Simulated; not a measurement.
The system is EuGe3Rh.

```
Eu Rh Ge
1.0
    -2.20492    2.20492    5.03500
     2.20492   -2.20492    5.03500
     2.20492    2.20492   -5.03500
Eu Rh Ge
1 1 3
Direct
  0.00196 0.00196 0.00000
  0.34877 0.34877 0.00000
  0.58654 0.58654 0.00000
  0.74427 0.24427 0.50000
  0.24427 0.74427 0.50000
```

The cell is a database's computed one.

| Property | Result |
| --- | --- |
| Program | unnamed code |
| Task | relaxation of cell and atoms |
| Functional | PBEsol |
| Potentials or basis | built-in PAW |
| Cutoff | 420 eV (not typed: the program's choice for these potentials) |
| k mesh | 9 × 9 × 9 |
| Occupations | fermi-dirac, width 0.05 eV |
| Spin | collinear spin, ferromagnetic start |
| Starting moments | [7.0, 0.6, 0.0, 0.0, 0.0] μB |

At the start: volume 19.58 Å³/atom.

Task: Where does the relaxation end?

Result: It ends after 5 steps and the volume is 19.04 Å³/atom (-2.8 %); space group I4mm (No. 107, to 0.05 Å); moment 6.70 μB per cell.

Step by step:
```csv
step,energy change (eV),largest force (eV/Å),volume (Å³)
1,0.0000,0.1287,97.91
2,-0.0243,0.0483,94.57
3,-0.0255,0.0196,95.21
4,-0.0255,0.0046,95.20
5,-0.0245,0.0045,95.20
```

Final structure:
```yaml
crystal:
  lattice:
    - [-2.18145, 2.18145, 5.00138]
    - [2.18145, -2.18145, 5.00138]
    - [2.18145, 2.18145, -5.00138]
  atoms:
    - { symbol: Eu, position: [0.00309, 0.00309, 0.00000] }
    - { symbol: Rh, position: [0.34885, 0.34885, 0.00000] }
    - { symbol: Ge, position: [0.58570, 0.58570, 0.00000] }
    - { symbol: Ge, position: [0.74408, 0.24408, 0.50000] }
    - { symbol: Ge, position: [0.24408, 0.74408, 0.50000] }
```

Caveat: the plane-wave basis is chosen anew once the cell has moved, so the energies of steps on either side of that aren't comparable; without U or exact exchange the f levels are misplaced, which can close gaps and shift moments and volumes; the PAW data sets come from PBE, with cores solved anew for the run's functional, which leaves a small shift of forces and pressure.

The PBEsol cell relaxation behind this (5 atoms in its input) took 3.2 min (wall time) on 2 threads of Intel Xeon Platinum 8375C (Ice Lake), with a peak memory of 0.91 GiB. The command was `dft run input.yaml --threads 2 --pin off --max-ram 5632MiB --backend cpu --events-out ev --progress --plain --runs-dir out`. The host was shared, so the time is rough. The program was a development build.
